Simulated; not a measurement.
## How settings move the results for TiAu

```
Ti Au
1.0
     3.27894    0.00000    0.00000
     0.00000    3.27894    0.00000
     0.00000    0.00000    3.27894
Ti Au
1 1
Direct
  0.50000 0.50000 0.50000
  0.00000 0.00000 0.00000
```

Atoms are numbered in the order listed.

The cell is the one relaxed in the Materials Project (mp-11259), not relaxed further here; entries there can be hypothetical.

Other magnetic orders may lie lower; this is the state that the run reached.

Spin–orbit coupling is left out, though it moves levels of the heavy atoms by tenths of an eV or more.

Method: DFT, PBEsol, all-electron LAPW, scalar-relativistic.

Settings: a Γ-centred 10×10×10 k mesh, Fermi–Dirac smearing of 0.03 eV, basis error target 0.5 meV/atom, spin-polarised from start moments Ti1 1 μB. One setting is then changed at a time.

```tsv
LAPW cutoff (eV)	free energy less the base's (meV/atom)	P (GPa)	moment (μB)
259 (base)	0.0	-6.60	1.024
120	32.7	-6.28	1.022
180	1.9	-6.58	1.024
220	0.3	-6.59	1.024
260	0.0	-6.60	1.024
```

Run times: 5 timed runs behind this (inputs of 2 atoms) took 23 to 96 s of wall time each (median 28 s), on one thread of Arm Neoverse V1 (where recorded). Some hosts were shared, and the program was a development build.
